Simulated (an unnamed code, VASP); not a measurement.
## HgTe in VASP and in the unnamed code

```
CELL_PARAMETERS angstrom
-3.04560 3.04560 1.55941
3.04560 -3.04560 1.55941
3.04560 3.04560 -1.55941
ATOMIC_POSITIONS crystal
Hg 0.75864 0.25433 0.50430
Te 0.99505 0.99696 0.99825
```

Change from the starting cell: atoms moved at random, drawn with an rms of 0.05 Å.

Alike in both runs: task single point; functional PBEsol; k mesh 10 × 10 × 10; occupations fermi-dirac, width 0.05 eV; no spin polarisation.

```csv
,VASP,unnamed code
version,VASP 6.6.1,unnamed code
potentials or method,"VASP PAW PBE potentials, release 64 (Hg, Te)",unnamed-code PAW
plane-wave cutoff (eV),520,420
valence electrons in the cell,18,36
```

The unnamed code gave:

- gap on the k mesh at the Fermi level (eV): none
- pressure (GPa): -3.3
- largest component of the traceless stress (GPa): 2.84
- rms of the force components (eV/Å): 0.022

Q: What did VASP give for the same quantities?

A: gap on the k mesh at the Fermi level (eV): none; pressure (GPa): -3.2; largest component of the traceless stress (GPa): 2.85; rms of the force components (eV/Å): 0.023.

Atom by atom the forces differ by 0.001 eV/Å (rms over components). A gap of «none» marks a metal or a gap that the smearing closes. The functional is the same, so the differences come from potentials, cutoffs and numerics. The two sets of potentials don't hold the same shells in valence.

Caveats: the PAW data sets were made with another functional, which shifts forces and pressure a little (VASP); the PAW data sets come from PBE, with cores solved anew for the run's functional, which leaves a small shift of forces and pressure (unnamed code). Spin-orbit coupling is left out, which matters for the levels of Hg, Te.

Cost of the runs:

- unnamed code: 61 s of wall time on 1 thread of an Intel Xeon at 2.3 GHz, started by `dft run input.yaml --threads 1 --pin off --max-ram 3584MiB --backend cpu --events-out ev --progress --plain --runs-dir out`.

Each time is that of a single run on a shared host, so it is rough. A time includes anything else that the run computed. The unnamed code was a development build. These times show the scale of the cost.
